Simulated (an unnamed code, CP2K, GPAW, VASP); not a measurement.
Sb: programs and potentials compared

```xyz
1
Lattice="3.1600 0.0000 0.0000 0.0000 3.1600 0.0000 0.0000 0.0000 3.1600" Properties=species:S:1:pos:R:3 pbc="T T T"
Sb    0.0000    0.0000    0.0000
```

This isn't the form of Sb at room conditions, which is rhombohedral.

Alike in all runs: task single point; functional LDA; k mesh 8 × 8 × 8; occupations gaussian, width 0.1 eV; no spin polarisation; no spin-orbit coupling. LDA stands for any of its common fits. Pressure is positive in compression and, in plane waves, holds the error of the finite cutoff.

| program and potentials | plane-wave cutoff (eV) | notes | band gap (eV) | pressure (GPa) |
| --- | --- | --- | --- | --- |
| CP2K, GTH_POTENTIALS Sb GTH-PADE-q5; TZVP-MOLOPT-PBE-GTH basis | - | atomic basis; 5 valence electrons an atom on average | no gap | -5.28 |
| VASP, LDA PAW files Sb, 520 eV | 520 | 5 valence electrons an atom on average | no gap | -5.61 |
| unnamed code, all-electron LAPW, scalar-relativistic | - | - | no gap | -5.69 |
| GPAW, the program's PAW data sets (release 1.2.1) made for this functional | 600 | 15 valence electrons an atom on average | no gap | -5.96 |

None finds a gap. The pressure spans -5.96 (GPAW, the program's PAW data sets (release 1.2.1) made for this functional) to -5.28 GPa (CP2K, GTH_POTENTIALS Sb GTH-PADE-q5; TZVP-MOLOPT-PBE-GTH basis), with all-electron results at -5.69. Rows in atomic bases carry the error of their basis and grid, which can be large.

Differences between rows come from potentials, basis sets and numerical settings, since the functional is the same but for its coding. Runs on potential files found faulty are left out.

All four calculations put the simple cubic cell under tension, so at this lattice parameter LDA favours contraction. The sign is common to every row, and only its size depends on the implementation. VASP, at -5.61 GPa, lies closest to the all-electron value of -5.69 GPa, although it treats only the five 5s and 5p electrons as valence. GPAW, with the 4d shell also in the valence, lies further away, so the spread doesn't follow the size of the valence space and can't be put down to a frozen 4d shell alone.

The missing gap follows from electron count: one Sb atom per cell supplies an odd number of electrons, which cannot fill spin-degenerate bands completely. Agreement on metallicity is therefore no test of the potentials. The p bands are roughly half filled, which makes the cubic lattice prone to a Peierls-like distortion into the short and long bonds of the rhombohedral semimetal. A single undistorted geometry can't show how strongly LDA favours that distortion.

How long it took:

|  | CP2K | VASP | unnamed code | GPAW |
| --- | --- | --- | --- | --- |
| wall time | - | - | 2.8 s | - |
| run on | 1 thread | 1 core | 1 thread | 1 thread |
| processor | Intel Xeon Platinum 8488C (Sapphire Rapids) | Intel Xeon Platinum 8488C (Sapphire Rapids) | Arm Neoverse V1 | Arm Neoverse V1 |
| launch command | `OMP_NUM_THREADS=1 cp2k.psmp -i sb_scf.inp -o sb_scf.out` | `mpirun -np 1 vasp_std > vasp.out` | `dft run input.yaml --threads 1 --pin off --max-ram 3072MiB --backend cpu --events-out ev --progress --plain --runs-dir out` | `OMP_NUM_THREADS=1 python run.py` |

Each run was timed once on a shared host, so it is rough. A time includes anything else that the run computed. The unnamed code was a development build.
